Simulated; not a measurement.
Geometry optimisation: input, command and trajectory.

```yaml
crystal:
  lattice:
    - [-1.9797381622, 1.9583917317, 3.2805667573]
    - [2.1192902024, -2.1437627139, 3.4765556422]
    - [1.9624668906, 2.1264914423, -3.3923798625]
  atoms:
    - { symbol: Sr, position: [0.0, 0.0, 0.0] }
    - { symbol: C, position: [0.4204232133, 0.3991879343, 0.0037544516] }
    - { symbol: C, position: [0.5795767867, 0.6008120657, -0.0037544516] }
basis:
  ecutwfc: 420
kpoints:
  mp_grid: { grid: [8, 6, 8] }
hamiltonian:
  xc: pbe
  dispersion: d3bj
scf:
  occupations: { method: gaussian, width: 0.02 }
output:
  forces: true
  stress: true
  eigenvalues: true
relax:
  adjacent_minimum: "off"
  f_tol: 0.04
  max_steps: 70
  cell: { stress_tol: 0.2 }
```

```bash
dft run input.yaml --threads 2 --pin off --max-ram 5120MiB --backend cpu --events-out ev --progress --plain --runs-dir out
```

These are results of an electronic-structure code, DFT PBE+D3(BJ), scalar-relativistic, plane waves, PAW, not measurements.

Of 3 frames 3 are shown, positions in Å and forces in eV/Å; the SCF threshold varies from step to step. Steps run on the plane waves of an earlier cell, with a Pulay correction in the pressure. The basis is chosen afresh for the last frame, the zero of the energies, and can be on the way; energy and pressure step there, also at an unchanged geometry.

```xyz
3
Lattice="-1.9797 1.9584 3.2806 2.1193 -2.1438 3.4766 1.9625 2.1265 -3.3924" Properties=species:S:1:pos:R:3:forces:R:3 pbc="T T T" step=1 free_energy_over_end_meV_per_atom=0.06 pressure_GPa=0.02
Sr    0.0000    0.0000    0.0000    0.0000    0.0000    0.0000
C     0.0210   -0.0244    2.7543   -0.0050   -0.0060    0.0000
C     0.1185   -0.1609    4.0028    0.0050    0.0060    0.0000
3
Lattice="-1.9704 1.9429 3.2717 2.1217 -2.1540 3.4908 1.9597 2.1431 -3.3992" Properties=species:S:1:pos:R:3:forces:R:3 pbc="T T T" step=2 free_energy_over_end_meV_per_atom=0.02 pressure_GPa=-0.05
Sr    0.0000    0.0000    0.0000    0.0000    0.0000    0.0000
C     0.0220   -0.0431    2.7567    0.0010    0.0300   -0.0030
C     0.1293   -0.1679    4.0058   -0.0010   -0.0300    0.0030
3
Lattice="-1.9704 1.9429 3.2717 2.1217 -2.1540 3.4908 1.9597 2.1431 -3.3992" Properties=species:S:1:pos:R:3:forces:R:3 pbc="T T T" step=3 free_energy_over_end_meV_per_atom=0.00 pressure_GPa=-0.05
Sr    0.0000    0.0000    0.0000    0.0000    0.0000    0.0000
C     0.0220   -0.0431    2.7567    0.0010    0.0300   -0.0030
C     0.1293   -0.1679    4.0058   -0.0010   -0.0300    0.0030
```

It took 11 s on 2 threads of Intel(R) Xeon(R) CPU @ 2.80GHz (Skylake/Cascade Lake) (shared host), peak memory 0.51 GiB.